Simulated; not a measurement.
# HgPd (Potarite) (P4/mmm): equation of state

How stiff is HgPd (Potarite) in PBE, and what volume does it want? The cell is scaled to several volumes.

Everything below comes from runs of the program. Logs are shortened: lines on timing, memory, paths and dates and some standing lists are left out, and cuts for length are marked.

### Step 1. The structure

Symmetry: P4/mmm, No. 123, tetragonal system. Conventional cell: a = 3.026 Å, b = 3.026 Å, c = 3.702 Å, α = 90.00°, β = 90.00°, γ = 90.00°. Hg (site symmetry 4/mmm) is surrounded by 8 Pd at 2.83 Å and 4 Hg at 3.03 Å. Pd (site symmetry 4/mmm) has 8 Hg at 2.83 Å and 4 Pd at 3.03 Å as nearest neighbours.

### Step 2. Single point, PBE, 15.93 Å³/atom (volume scaled by 0.94)

The input, input.yaml:

```yaml
crystal:
  lattice:
    - [2.964227565, 0.0, 0.0]
    - [0.0, 2.964227565, 0.0]
    - [0.0, 0.0, 3.6264277745]
  atoms:
    - { symbol: Hg, position: [0.0, 0.0, 0.0] }
    - { symbol: Pd, position: [0.5, 0.5, 0.5] }
hamiltonian:
  xc: pbe
  pseudopotentials: { kind: paw }
kpoints:
  mp_grid: { grid: [9, 9, 7] }
scf:
  occupations: { method: fermi_dirac, width: 0.05 }
output:
  forces: true
  stress: true
  eigenvalues: true
  write_density: true
  write_potential: true
  elf: true
  volumetric_format: npy
```

Potentials or basis: built-in PAW.

Launch:

```bash
dft run input.yaml --threads 2 --pin off --max-ram 5120MiB --backend cpu --events-out ev --progress --plain --runs-dir out
```

The log of the run:

```text
Warning: RAYON_NUM_THREADS=2 ignored (pool sized by the plan → 2); use --threads N
Engine: dft, aarch64-unknown-linux-gnu
Pseudopotentials: kind: paw
Pseudopotential: Hg, paw, valence charge 20, recommended cutoff 420 eV (normal), Hg.paw
Pseudopotential: Pd, paw, valence charge 18, recommended cutoff 420 eV (normal), Pd.paw
Functional definition: PBE
  parameter kappa = 0.804
  parameter beta = 0.06672455060314922
  exchange = pbe_x(kappa = kappa, mu = beta*pi^2/3)
  correlation = pbe_c(beta = beta)
Crystal: 2 atoms, lattice volume = 31.864 Å³
Basis set: ecut = 420 eV, 601 PW (Γ), exchange–correlation on 40×40×50 points (8 copies of the dense FFT grid, shifted against one another)
Bands: 23, of which v1, the nominal top of the filled ones, is band 19 counted from 1 (18 counted from 0)
Symmetry: 16 space group operations
Space group: P4/mmm (ITA 123), of the structure as read, at distance tolerance 3.2e-5 Å
k-points: 60 of 567
Non-local potential: Hg, projectors of the file, l = 0: 3, l = 1: 2, l = 2: 2, l = 3: 1
Non-local potential: Pd, projectors of the file, l = 0: 2, l = 1: 2, l = 2: 2, l = 3: 1
PAW form: soft (Blöchl's): semilocal exchange-correlation on the pseudo side does not see the compensation charge
PAW one-centre angular grid: Hg, 590 points (default); XC on 64 Gauss nodes
PAW one-centre angular grid: Pd, 590 points (default); XC on 64 Gauss nodes
Initial density: superposition of atomic densities (neutral atoms: chi_scale 0, normalization atom), corrected by the library's trained network
Initial wavefunctions: pseudopotential atomic-orbital guess
Functional: x = pbe(κ = 0.804, μ = 0.2195149727645171), c = pbe(β = 0.06672455060314922)
SCF iter   1: F=—  HF=-20786.436571 eV  |F-HF|=—  |Δ(HF+E_count)|=         —  Δρ=4.19e-3  dr2=2.14e-3  ethr=1.77e-3  ⟨swp⟩=5.7  Hψ=5573  notcnv=0
preconditioner: auto → Kerker (q_TF=auto, 2.810 Å⁻¹)  [metal: Δε(μ)=0.110 eV  Ē_g=11.969 eV  σ=0.050 eV  W_gap=0.44  n_scr=14 (ndim 8)  ℏωp=30.9 eV  f_vac=0.000  D(μ)=0.46/eV (n_scr^D=0)]
SCF iter   2: F=—  HF=-20786.437766 eV  |F-HF|=—  |Δ(HF+E_count)|=   1.20e-3  Δρ=2.13e-3  dr2=5.35e-4  ethr=5.64e-6  ⟨swp⟩=1.9  Hψ=2344  notcnv=0
SCF iter   3: F=—  HF=-20786.437693 eV  |F-HF|=—  |Δ(HF+E_count)|=   7.34e-5  Δρ=3.48e-4  dr2=4.19e-5  ethr=1.41e-6  ⟨swp⟩=2.8  Hψ=2485  notcnv=0
SCF iter   4: F=—  HF=-20786.437639 eV  |F-HF|=—  |Δ(HF+E_count)|=   5.40e-5  Δρ=1.29e-4  dr2=6.78e-6  ethr=1.10e-7  ⟨swp⟩=2.1  Hψ=1717  notcnv=0
SCF iter   5: F=—  HF=-20786.437637 eV  |F-HF|=—  |Δ(HF+E_count)|=   1.98e-6  Δρ=4.36e-5  dr2=1.08e-6  ethr=1.78e-8  ⟨swp⟩=2.0  Hψ=1699  notcnv=0
SCF iter   6: F=-20786.437636 eV  HF=-20786.437636 eV  |F-HF|=8.01e-9  |Δ(HF+E_count)|=   2.78e-7  Δρ=1.17e-5  dr2=3.89e-8  ethr=2.63e-10  ⟨swp⟩=6.1  Hψ=8333  notcnv=0
SCF 1 converged in 6 iterations: F = -20786.437636 eV  dr2 = 3.89e-8
SCF converged after 6 iterations
Free energy (F): -20786.437636 eV
Harris-Foulkes:  -20786.437636 eV  (|F-HF|=8.01e-9)
Internal energy: -20786.433900 eV  (E = F + TS)
E sigma→0 (E₀):  -20786.435768 eV
Entropy (-TS):   -0.003737 eV (-1.868 meV/atom)
Fermi energy:    21.505416 eV
--- Per-component energies (eV) ---
  E_band       = -385.903382
  E_kinetic    = 1123.271530
  E_local      = -3724.647514  (includes V_loc(G=0)·N_el)
  E_nonlocal   = 289.710887
  E_hartree    = 1586.920962
  E_xc         = -391.782302
  E_vxc        = -477.700024  (∫ρ·V_xc dr)
  E_paw        = -13694.810627  (= ΣΔE_a)
  E_vpaw       = -770.377461  (= ΣTr[D̂ρ^β])
  E_aug_tail   = 0.001139  (compensation charges beyond the density's cutoff)
  E_ewald      = -5975.097974
  E_smearing   = -0.003737  (= −TS)
  E_closure    = 0.000000  (closes the sum)
  Σ components = -20786.437636   (vs F -20786.437636, Δ=0.00e0)
--- Forces (eV/Å), atoms counted from 1 ---
  atom   1  Hg    -0.00000000     0.00000000     0.00000000
  atom   2  Pd     0.00000000    -0.00000000     0.00000000
  max |Σ_I F_I| component: 4.32e-29 eV/Å
--- Stress (GPa, compression-positive) ---
       19.752638       0.000000       0.000000
        0.000000      19.752638       0.000000
        0.000000       0.000000      20.946380
  P = ⅓ Tr σ = 20.1506 GPa (201.506 kbar)
--- Band table (eV; the first three rows and the last of 60) ---
  k-point 0: bands = ["-93.9826", "-62.9881", "-42.4251", "-42.4251", "-42.4206", "-28.7807", "-28.6945", "-28.6945", "11.1077", "12.3777", "12.6766", "14.1656", "14.1656", "14.7403", "17.7592", "18.4898", "19.8184", "19.8184", "19.9331", "24.0518", "29.7315", "29.7315", "30.5415"]
  k-point 1: bands = ["-93.9826", "-62.9880", "-42.4251", "-42.4251", "-42.4211", "-28.7829", "-28.6946", "-28.6946", "11.3399", "12.4255", "12.8458", "14.1932", "14.1932", "14.7608", "17.6587", "18.3738", "19.6060", "19.6060", "19.8922", "22.6070", "30.3394", "30.3394", "32.4373"]
  k-point 2: bands = ["-93.9826", "-62.9879", "-42.4249", "-42.4249", "-42.4222", "-28.7879", "-28.6947", "-28.6947", "11.8804", "12.5386", "13.4293", "14.2599", "14.2599", "14.8081", "17.4294", "17.8310", "19.1651", "19.1651", "19.7998", "20.4622", "31.9504", "31.9504", "36.0652"]
  k-point 59: bands = ["-93.9795", "-62.9749", "-42.4757", "-42.4756", "-42.4143", "-28.7826", "-28.7826", "-28.7731", "12.7803", "13.2474", "13.2786", "14.7064", "15.3689", "16.7477", "16.9241", "17.2289", "19.5449", "20.3994", "23.3111", "25.9007", "26.6074", "27.3851", "28.9749"]
```

It took 1.8 s on 2 threads of Arm Neoverse V1, shared host; peak memory 0.32 GiB.

What came out:

```yaml
Free_energy: -20786.4376 eV
Pressure: 20.2 GPa
Band_gap_on_the_k_mesh: none (metal or under the smearing width)
```

### Step 3. Single point, PBE, 16.27 Å³/atom (volume scaled by 0.96)

The input, input.yaml:

```yaml
crystal:
  lattice:
    - [2.9851030948, 0.0, 0.0]
    - [0.0, 2.9851030948, 0.0]
    - [0.0, 0.0, 3.6519668397]
  atoms:
    - { symbol: Hg, position: [0.0, 0.0, 0.0] }
    - { symbol: Pd, position: [0.5, 0.5, 0.5] }
hamiltonian:
  xc: pbe
  pseudopotentials: { kind: paw }
kpoints:
  mp_grid: { grid: [9, 9, 7] }
scf:
  occupations: { method: fermi_dirac, width: 0.05 }
output:
  forces: true
  stress: true
  eigenvalues: true
```

Potentials or basis: built-in PAW.

Launch:

```bash
dft run input.yaml --threads 2 --pin off --max-ram 5120MiB --backend cpu --events-out ev --progress --plain --runs-dir out
```

The log of the run:

```text
Warning: RAYON_NUM_THREADS=2 ignored (pool sized by the plan → 2); use --threads N
[... 9 set-up lines as earlier in the session ...]
Crystal: 2 atoms, lattice volume = 32.542 Å³
Basis set: ecut = 420 eV, 609 PW (Γ), exchange–correlation on 40×40×50 points (8 copies of the dense FFT grid, shifted against one another)
Bands: 23, of which v1, the nominal top of the filled ones, is band 19 counted from 1 (18 counted from 0)
[... 2 set-up lines as earlier in the session ...]
k-points: 60 of 567
[... 8 set-up lines as earlier in the session ...]
SCF iter   1: F=—  HF=-20786.512309 eV  |F-HF|=—  |Δ(HF+E_count)|=         —  Δρ=4.09e-3  dr2=2.25e-3  ethr=1.77e-3  ⟨swp⟩=5.7  Hψ=5573  notcnv=0
preconditioner: auto → Kerker (q_TF=auto, 2.800 Å⁻¹)  [metal: Δε(μ)=0.108 eV  Ē_g=11.775 eV  σ=0.050 eV  W_gap=0.44  n_scr=14 (ndim 8)  ℏωp=30.5 eV  f_vac=0.000  D(μ)=0.46/eV (n_scr^D=0)]
SCF iter   2: F=—  HF=-20786.513409 eV  |F-HF|=—  |Δ(HF+E_count)|=   1.10e-3  Δρ=2.07e-3  dr2=5.30e-4  ethr=5.91e-6  ⟨swp⟩=2.0  Hψ=2348  notcnv=0
SCF iter   3: F=—  HF=-20786.513344 eV  |F-HF|=—  |Δ(HF+E_count)|=   6.50e-5  Δρ=3.76e-4  dr2=4.82e-5  ethr=1.40e-6  ⟨swp⟩=2.7  Hψ=2497  notcnv=0
SCF iter   4: F=—  HF=-20786.513280 eV  |F-HF|=—  |Δ(HF+E_count)|=   6.31e-5  Δρ=1.32e-4  dr2=7.16e-6  ethr=1.27e-7  ⟨swp⟩=2.3  Hψ=1783  notcnv=0
SCF iter   5: F=—  HF=-20786.513278 eV  |F-HF|=—  |Δ(HF+E_count)|=   2.06e-6  Δρ=4.30e-5  dr2=1.11e-6  ethr=1.88e-8  ⟨swp⟩=2.0  Hψ=1691  notcnv=0
SCF iter   6: F=-20786.513278 eV  HF=-20786.513278 eV  |F-HF|=7.48e-9  |Δ(HF+E_count)|=   2.87e-7  Δρ=1.17e-5  dr2=4.04e-8  ethr=2.63e-10  ⟨swp⟩=3.1  Hψ=5179  notcnv=0
SCF 1 converged in 6 iterations: F = -20786.513278 eV  dr2 = 4.04e-8
SCF converged after 6 iterations
Free energy (F): -20786.513278 eV
Harris-Foulkes:  -20786.513278 eV  (|F-HF|=7.48e-9)
Internal energy: -20786.509547 eV  (E = F + TS)
E sigma→0 (E₀):  -20786.511412 eV
Entropy (-TS):   -0.003731 eV (-1.866 meV/atom)
Fermi energy:    20.927982 eV
--- Per-component energies (eV) ---
  E_band       = -404.652730
  E_kinetic    = 1122.188259
  E_local      = -3788.932441  (includes V_loc(G=0)·N_el)
  E_nonlocal   = 289.782941
  E_hartree    = 1609.855572
  E_xc         = -391.315518
  E_vxc        = -477.055812  (∫ρ·V_xc dr)
  E_paw        = -13694.776811  (= ΣΔE_a)
  E_vpaw       = -770.343917  (= ΣTr[D̂ρ^β])
  E_aug_tail   = 0.001158  (compensation charges beyond the density's cutoff)
  E_ewald      = -5933.312705
  E_smearing   = -0.003731  (= −TS)
  E_closure    = -0.000000  (closes the sum)
  Σ components = -20786.513278   (vs F -20786.513278, Δ=0.00e0)
--- Forces (eV/Å), atoms counted from 1 ---
  atom   1  Hg    -0.00000000     0.00000000     0.00000000
  atom   2  Pd     0.00000000    -0.00000000    -0.00000000
  max |Σ_I F_I| component: 4.57e-29 eV/Å
--- Stress (GPa, compression-positive) ---
       15.320132      -0.000000      -0.000000
       -0.000000      15.320132      -0.000000
       -0.000000      -0.000000      16.437080
  P = ⅓ Tr σ = 15.6924 GPa (156.924 kbar)
--- Band table (eV; the first three rows and the last of 60) ---
  k-point 0: bands = ["-94.4902", "-63.4964", "-42.9321", "-42.9321", "-42.9257", "-29.2851", "-29.2045", "-29.2045", "10.7369", "11.9591", "12.2595", "13.6778", "13.6778", "14.2213", "17.2849", "17.9767", "19.2700", "19.2700", "19.3909", "23.4876", "29.0944", "29.0944", "29.7415"]
  k-point 1: bands = ["-94.4902", "-63.4963", "-42.9320", "-42.9320", "-42.9261", "-29.2871", "-29.2046", "-29.2046", "10.9638", "12.0040", "12.4232", "13.7029", "13.7029", "14.2404", "17.1908", "17.8646", "19.0689", "19.0689", "19.3528", "22.0440", "29.6850", "29.6850", "31.6352"]
  k-point 2: bands = ["-94.4901", "-63.4962", "-42.9318", "-42.9318", "-42.9271", "-29.2916", "-29.2047", "-29.2047", "11.4888", "12.1101", "12.9931", "13.7634", "13.7634", "14.2844", "16.9762", "17.3333", "18.6509", "18.6509", "19.2664", "19.9239", "31.2543", "31.2543", "35.2674"]
  k-point 59: bands = ["-94.4873", "-63.4845", "-42.9782", "-42.9781", "-42.9200", "-29.2855", "-29.2855", "-29.2780", "12.3426", "12.7908", "12.8206", "14.1961", "14.8308", "16.3053", "16.4843", "16.7699", "19.0225", "19.8453", "22.6443", "25.2526", "25.9585", "26.7239", "28.2977"]
```

Run time: 1.7 s. Hardware: 2 threads of Arm Neoverse V1, shared host; peak memory 0.31 GiB.

Results:

```yaml
Free_energy: -20786.5133 eV
Pressure: 15.7 GPa
Band_gap_on_the_k_mesh: none (metal or under the smearing width)
```

### Step 4. Single point, PBE, 16.61 Å³/atom (volume scaled by 0.98)

Changes to input.yaml since step 3:

```diff
@@ -2,5 +2,5 @@
   lattice:
-    - [2.9851030948, 0.0, 0.0]
-    - [0.0, 2.9851030948, 0.0]
-    - [0.0, 0.0, 3.6519668397]
+    - [3.0056906632, 0.0, 0.0]
+    - [0.0, 3.0056906632, 0.0]
+    - [0.0, 0.0, 3.6771536138]
   atoms:
@@ -19 +19,5 @@
   eigenvalues: true
+  write_density: true
+  write_potential: true
+  elf: true
+  volumetric_format: npy
```

Launch:

```bash
dft run input.yaml --threads 2 --pin off --max-ram 5120MiB --backend cpu --events-out ev --progress --plain --runs-dir out
```

Run time: 2 s. Hardware: 2 threads of Arm Neoverse V1, shared host; peak memory 0.32 GiB.

Results (log left out):

* Free energy: -20786.5712 eV
* Pressure: 11.8 GPa
* Band gap on the k mesh: none (metal or under the smearing width)

### Step 5. Single point, PBE, 16.95 Å³/atom

Changes to input.yaml since step 4:

```diff
@@ -2,5 +2,5 @@
   lattice:
-    - [3.0056906632, 0.0, 0.0]
-    - [0.0, 3.0056906632, 0.0]
-    - [0.0, 0.0, 3.6771536138]
+    - [3.026, 0.0, 0.0]
+    - [0.0, 3.026, 0.0]
+    - [0.0, 0.0, 3.702]
   atoms:
```

Launch:

```bash
dft run input.yaml --threads 2 --pin off --max-ram 5120MiB --backend cpu --events-out ev --progress --plain --runs-dir out
```

It took 2 s on 2 threads of Arm Neoverse V1, shared host; peak memory 0.33 GiB.

It converged, with:

- Free energy: -20786.6135 eV
- Pressure: 8.3 GPa
- Band gap on the k mesh: none (metal or under the smearing width)

### Step 6. Single point, PBE, 17.29 Å³/atom (volume scaled by 1.02)

Changes to input.yaml since step 5:

```diff
@@ -2,5 +2,5 @@
   lattice:
-    - [3.026, 0.0, 0.0]
-    - [0.0, 3.026, 0.0]
-    - [0.0, 0.0, 3.702]
+    - [3.0460403191, 0.0, 0.0]
+    - [0.0, 3.0460403191, 0.0]
+    - [0.0, 0.0, 3.7265172708]
   atoms:
@@ -19,5 +19 @@
   eigenvalues: true
-  write_density: true
-  write_potential: true
-  elf: true
-  volumetric_format: npy
```

Potentials or basis: built-in PAW.

Launch:

```bash
dft run input.yaml --threads 2 --pin off --max-ram 5120MiB --backend cpu --events-out ev --progress --plain --runs-dir out
```

Wall time 1.7 s (2 threads of Arm Neoverse V1, shared host); peak memory 0.32 GiB.

It converged, with:

- Free energy: -20786.6420 eV
- Pressure: 5.2 GPa
- Band gap on the k mesh: none (metal or under the smearing width)

### Step 7. Single point, PBE, 17.63 Å³/atom (volume scaled by 1.04)

Changes to input.yaml since step 6:

```diff
@@ -2,5 +2,5 @@
   lattice:
-    - [3.0460403191, 0.0, 0.0]
-    - [0.0, 3.0460403191, 0.0]
-    - [0.0, 0.0, 3.7265172708]
+    - [3.065820356, 0.0, 0.0]
+    - [0.0, 3.065820356, 0.0]
+    - [0.0, 0.0, 3.7507161129]
   atoms:
@@ -19 +19,5 @@
   eigenvalues: true
+  write_density: true
+  write_potential: true
+  elf: true
+  volumetric_format: npy
```

Launch:

```bash
dft run input.yaml --threads 2 --pin off --max-ram 5120MiB --backend cpu --events-out ev --progress --plain --runs-dir out
```

Wall time 2 s (2 threads of Arm Neoverse V1, shared host); peak memory 0.33 GiB.

Results (log left out):

```yaml
Free_energy: -20786.6584 eV
Pressure: 2.6 GPa
Band_gap_on_the_k_mesh: none (metal or under the smearing width)
```

### Step 8. Single point, PBE, 17.97 Å³/atom (volume scaled by 1.06)

Changes to input.yaml since step 7:

```diff
@@ -2,5 +2,5 @@
   lattice:
-    - [3.065820356, 0.0, 0.0]
-    - [0.0, 3.065820356, 0.0]
-    - [0.0, 0.0, 3.7507161129]
+    - [3.0853484006, 0.0, 0.0]
+    - [0.0, 3.0853484006, 0.0]
+    - [0.0, 0.0, 3.7746066686]
   atoms:
```

Launch:

```bash
dft run input.yaml --threads 2 --pin off --max-ram 5120MiB --backend cpu --events-out ev --progress --plain --runs-dir out
```

Wall time 2 s (2 threads of Arm Neoverse V1, shared host); peak memory 0.33 GiB.

The run converged. Its results:

| Quantity | Value |
| --- | --- |
| Free energy | -20786.6640 eV |
| Pressure | 0.2 GPa |
| Band gap on the k mesh | none (metal or under the smearing width) |

### Step 9. Equation of state, PBE

Potentials or basis: built-in PAW.

This step only gathers the single runs of the series.

What came out:

```yaml
Equilibrium_volume: "17.99 Å³/atom (rough: see the caveat)"
Bulk_modulus_at_fixed_shape_and_positions: 117 GPa (rough)
```

Energy against volume, from the lowest point:
```tsv
volume (Å³/atom)	energy (meV/atom)
15.932	113.20
16.271	75.38
16.610	46.42
16.949	25.28
17.288	11.02
17.627	2.84
17.966	0.00
```

Caveat: the minimum lies near or beyond the end of the volumes run; the cell was scaled at fixed shape and fractional positions, which overstates the stiffness of a crystal with free parameters, most of all of layers and chains.
